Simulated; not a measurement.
**What moves the pressure of LiF?**

```
CELL_PARAMETERS angstrom
0.00000 2.01400 2.01400
2.01400 0.00000 2.01400
2.01400 2.01400 0.00000
ATOMIC_POSITIONS crystal
Li 0.00000 0.00000 0.00000
F 0.50000 0.50000 0.50000
```

Atom numbers follow the list: Li1, F2.

The cell is COD entry 1010990, as deposited and not checked against the literature; nothing was relaxed.

Theory: DFT, PBE, all-electron LAPW, scalar-relativistic.

The runs use a Γ-centred 10×10×10 k mesh, Fermi–Dirac smearing of 0.03 eV, basis error target 0.25 meV/atom, no spin polarisation.

In this reference run the pressure is 2.0 GPa (positive in compression). Each change below is made alone, on the same k mesh, with fractional coordinates held unless an atom is moved; x, y and z are the Cartesian axes.

(1) Order the changes by the shift of the pressure, most negative first.
A. functional lda
B. functional pbesol
C. functional r2scan
D. volume scaled by 0.98
E. volume scaled by 1.02
F. atom 1 (Li) moved by (0.0300, 0.0000, 0.0000) Å

Answers

(1) A (-8.4 GPa), C (-4.1 GPa), B (-3.2 GPa), E (-1.4 GPa), F (0.0 GPa), D (+1.6 GPa).

Cost: 7 timed runs behind this (inputs of 2 atoms) took 4.5 to 10 s of wall time each (median 4.9 s), on one thread (processor not recorded). The program was a development build.
